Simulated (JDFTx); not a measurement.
Write the native input for JDFTx 1.7.0 (patched build) that does the following.

```yaml
Task: single point
Functional: GLLB-SC
Potentials_or_basis: PseudoDojo-SR-PBE-0.5-standard
Cutoff: 599 eV
Density_cutoff: 4789 eV
k_mesh: 8 × 8 × 8
Occupations: fixed
Spin: no spin polarisation
SCF_threshold_on_the_residual: 1e-05
Bands: 9
Density_cutoff_over_wavefunction_cutoff: 8
Max_SCF_steps: 100
SCF_threshold_on_the_energy: 1e-09 Ha
Solver_of_the_electrons: scf
Further_solve_for_the_empty_bands: yes
```

AlP:

```xyz
2
Lattice="0.0000 2.7255 2.7255 2.7255 0.0000 2.7255 2.7255 2.7255 0.0000" Properties=species:S:1:pos:R:3 pbc="T T T"
P     4.0882    4.0882    4.0882
Al    0.0000    0.0000    0.0000
```

These files were run (other wordings do the same):

AlP.in

```
lattice Face-Centered Cubic 10.3008971053
coords-type Lattice
ion P      0.7500000000     0.7500000000     0.7500000000 1
ion Al     0.0000000000     0.0000000000     0.0000000000 1

ion-species pseudo/P.upf
ion-species pseudo/Al.upf
elec-cutoff 22 176
elec-ex-corr orb-GLLBsc
kpoint-folding 8 8 8
elec-n-bands 9
electronic-SCF nIterations 100 energyDiffThreshold 1e-09 residualThreshold 1e-05
electronic-minimize nIterations 30 energyDiffThreshold 1e-7
converge-empty-states yes
forces-output-coords Cartesian

dump-name run.$VAR
dump End Ecomponents EigStats BandEigs Kpoints Forces
```

Potentials or basis: PseudoDojo-SR-PBE-0.5-standard.

Command:

```console
$ jdftx -c 1 -i AlP.in -o AlP.out
```

Results of the run:

* Band gap on the k mesh, Kohn-Sham part alone: 1.88 eV, indirect (least direct gap 3.82 eV)
* Loewdin charges: P -0.47; Al +0.53 e

Caveat: the gap lacks the derivative discontinuity; the empty levels aren't tightly converged; a model potential gives levels but no total energy.

Run time: 28 s on 1 thread of Arm Neoverse V1, on a shared host, peak memory 0.11 GiB.
